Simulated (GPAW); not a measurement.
Runs of GPAW 26.7.0 on InGaN2. It takes space group P3m1 (No. 156, trigonal). Conventional cell: a = 3.399 Å, b = 3.399 Å, c = 5.552 Å, α = 90.00°, β = 90.00°, γ = 120.00°. In (site symmetry 3m) is surrounded by 4 N at 2.13 to 2.20 Å. Ga (site symmetry 3m) is surrounded by 4 N at 1.94 to 2.05 Å. Around N (site symmetry 3m) lie 3 Ga at 2.05 Å and 1 In at 2.20 Å. Around N (site symmetry 3m) lie 1 Ga at 1.94 Å and 3 In at 2.13 Å. The cell comes from a database or a generator and needn't be the stable form of this composition.

| task | level | potentials or basis | k mesh | cutoff (eV) | smearing | response ecut | maxiter | response k mesh | response bands | kernels | mesh quality | gap on the mesh (eV) | pressure (GPa) | largest force (eV/Å) |
| --- | --- | --- | --- | --- | --- | --- | --- | --- | --- | --- | --- | --- | --- | --- |
| dielectric tensor | LDA | the program's PAW data sets (release 1.2.1) made for this functional, pw | 7 × 7 × 4 | 600 | fermi-dirac 0.001 eV | 80 eV | 150 | 16 × 16 × 9 | 53 | ["RPA", "Bootstrap", "ALDA_X"] | not flagged | 0.21 | - | - |
| band structure | r2SCAN | GPAW PAW data sets (gpaw-data 1.2.1), pw | 7 × 7 × 4 | 800 | fermi-dirac 0.05 eV | - | 150 | - | - | - | not flagged | (b) | -4.1 | 0.41 |
| single point | LDA | the program's PAW data sets (release 1.2.1) made for this functional, pw | 7 × 7 × 4 | 600 | fermi-dirac 0.05 eV | - | 120 | - | - | - | not flagged | 0.21 | -13.2 | 0.56 |
| single point | PBEsol | PAW data sets generated in the run's folder for this functional, pw | 9 × 9 × 5 | 800 | fermi-dirac 0.05 eV | - | 150 | - | - | - | not flagged | 0.20 | -3.9 | 0.58 |
| band structure | LDA | the program's PAW data sets (release 1.2.1) made for this functional, pw | 7 × 7 × 4 | 800 | fermi-dirac 0.05 eV | - | 150 | - | - | - | not flagged | 0.24 | -8.4 | (a) |
| band structure | PBEsol | PAW data sets generated in the run's folder for this functional, pw | 7 × 7 × 4 | 800 | fermi-dirac 0.05 eV | - | 150 | - | - | - | not flagged | 0.20 | -3.9 | 0.58 |

Alike in all rows: no spin polarisation; cell as given.

Fill in the values left out.

(a) 0.57; (b) 0.56.

Caveats: spin-orbit coupling is left out, which moves the levels of the heavy elements; an odd mesh through Γ misses points on the zone boundary, where band edges often lie (some runs); the dielectric constant isn't converged in the k mesh (some runs); the long-wavelength limit can be off by a per cent or two (some runs); the gap is small at this level, which inflates the dielectric constant (some runs); the PAW data sets were made with another functional, which shifts forces and pressure a little (some runs).

A k mesh can miss the band edges, and the runs leave out spin-orbit coupling on Ga, In.

Not every run made on this cell is shown here.

Time and hardware: 6 timed runs behind this (inputs of 4 atoms) needed 10 s to 6 min of wall time each (median 2 min), on one thread of Arm Neoverse V2 or Intel Xeon 6975P-C (Granite Rapids). Of these: LDA single point, 10 s; PBEsol single point, 61 s; LDA band structure, 1.9 min; PBEsol band structure, 2.1 min; r2SCAN band structure, 5.9 min. The times give a sense of scale, and aren't a controlled comparison. The hosts were shared, so the times are rough.
